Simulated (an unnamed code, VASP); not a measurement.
This is a calculation of Ta2N for VASP 6.6.1.

INCAR

```
PREC     = Accurate       # precision mode
ENCUT    = 520            # plane-wave cutoff, eV
EDIFF    = 1E-6           # SCF threshold, eV
ISMEAR   = -1             # smearing method
SIGMA    = 0.05           # smearing width, eV
LREAL    = False          # projectors in reciprocal space
LASPH    = True           # aspherical terms in the spheres
NELM     = 100            # most SCF steps
ALGO     = Normal         # electronic algorithm
ISIF     = 2              # what is computed and relaxed
LWAVE    = False          # write WAVECAR
LCHARG   = False          # write CHGCAR
MAGMOM   = 0 0 0 0 0 0 0 0 0 # initial moments
LORBIT   = 11             # projections on sites
LSORBIT  = True           # spin-orbit coupling
GGA_COMPAT= False        
LMAXMIX  = 4              # l up to which the mixer works
METAGGA  = R2SCAN         # meta-GGA
LMIXTAU  = True         
NBANDS   = 40             # bands
```

Contents of KPOINTS:

```
regular mesh
0
Gamma
  7 7 5
```

POSCAR

```
Ta2N
1.0
    3.1128615060      0.0000000000      0.0000000000
   -1.5564307530      2.6958171426      0.0000000000
    0.0000000000      0.0000000000      4.8698410000
Ta N
2 1
Direct
    0.3333333333      0.6666666667      0.2547110000
    0.6666666667      0.3333333333      0.7452890000
    0.0000000000      0.0000000000      0.0000000000
```

Contents of KPOINTS_OPT:

```
path GMKGALHA,LM,KH
20
line-mode
reciprocal
 0.0000000000  0.0000000000  0.0000000000  G
 0.5000000000  0.0000000000  0.0000000000  M

 0.5000000000  0.0000000000  0.0000000000  M
 0.3333333333  0.3333333333  0.0000000000  K

 0.3333333333  0.3333333333  0.0000000000  K
 0.0000000000  0.0000000000  0.0000000000  G

 0.0000000000  0.0000000000  0.0000000000  G
 0.0000000000  0.0000000000  0.5000000000  A

 0.0000000000  0.0000000000  0.5000000000  A
 0.5000000000  0.0000000000  0.5000000000  L

 0.5000000000  0.0000000000  0.5000000000  L
 0.3333333333  0.3333333333  0.5000000000  H

 0.3333333333  0.3333333333  0.5000000000  H
 0.0000000000  0.0000000000  0.5000000000  A

 0.5000000000  0.0000000000  0.5000000000  L
 0.5000000000  0.0000000000  0.0000000000  M

 0.3333333333  0.3333333333  0.0000000000  K
 0.3333333333  0.3333333333  0.5000000000  H
```

Potentials or basis: VASP PAW PBE potentials, release 64 (Ta_pv, N).

The run is started by

```console
$ cat potpaw_PBE.64/Ta_pv/POTCAR potpaw_PBE.64/N/POTCAR > POTCAR
$ mpirun -np 1 vasp_ncl > vasp.out
```

Question: Translate it to the unnamed code. Potentials there: unnamed-code PAW.

Answer: As run (the cutoff follows the program's own potentials):

File input.yaml:

```yaml
crystal:
  lattice:
    - [3.112861506, 0.0, 0.0]
    - [-1.556430753, 2.6958171426, 0.0]
    - [0.0, 0.0, 4.869841]
  atoms:
    - { symbol: Ta, position: [0.3333333333, 0.6666666667, 0.254711] }
    - { symbol: Ta, position: [0.6666666667, 0.3333333333, 0.745289] }
    - { symbol: "N", position: [0.0, 0.0, 0.0] }
hamiltonian:
  xc: r2scan
  pseudopotentials: { kind: paw_fr }
magnetization:
  noncollinear: true
  spin_orbit: true
kpoints:
  mp_grid: { grid: [7, 7, 5] }
  band_path:
    path:
      - [[0.0, 0.0, 0.0], [0.5, 0.0, 0.0], [0.3333333333, 0.3333333333, 0.0], [0.0, 0.0, 0.0], [0.0, 0.0, 0.5], [0.5, 0.0, 0.5], [0.3333333333, 0.3333333333, 0.5], [0.0, 0.0, 0.5]]
      - [[0.5, 0.0, 0.5], [0.5, 0.0, 0.0]]
      - [[0.3333333333, 0.3333333333, 0.0], [0.3333333333, 0.3333333333, 0.5]]
    npoints: 14
scf:
  occupations: { method: fermi_dirac, width: 0.05 }
  n_extra_bands: 7
output:
  forces: true
  stress: true
  eigenvalues: true
  fatbands: true
```

Potentials or basis: unnamed-code PAW.

Launch:

```bash
$ dft run input.yaml --threads 2 --pin off --max-ram 5632MiB --backend cpu --events-out ev --progress --plain --runs-dir out
```

Both were run:

|  | VASP | unnamed code | unnamed code less VASP |
| --- | --- | --- | --- |
| gap on the k mesh at the Fermi level (eV) | none | none | - |
| pressure (GPa) | -3.8 | -5.5 | -1.68 |
| largest component of the traceless stress (GPa) | 0.84 | 1.23 | +0.389 |
| rms of the force components (eV/Å) | 0.101 | 0.068 | -0.0328 |

Atom by atom the forces differ by 0.033 eV/Å (rms over components). A gap of «none» marks a metal or a gap that the smearing closes. The two sets of potentials don't hold the same shells in valence.

Caveats: the PAW data sets were made with another functional, which shifts forces and pressure a little (VASP); the PAW data sets come from PBE, with cores solved anew for the run's functional, which leaves a small shift of forces and pressure (unnamed code).

Run times:

- unnamed code: 25 s of wall time on 2 threads of an Intel Xeon Platinum 8375C (Ice Lake), started by `dft run input.yaml --threads 2 --pin off --max-ram 5632MiB --backend cpu --events-out ev --progress --plain --runs-dir out`.

Each run was timed once on a shared host, so it is rough. A time includes anything else that the run computed. The unnamed code was a development build.
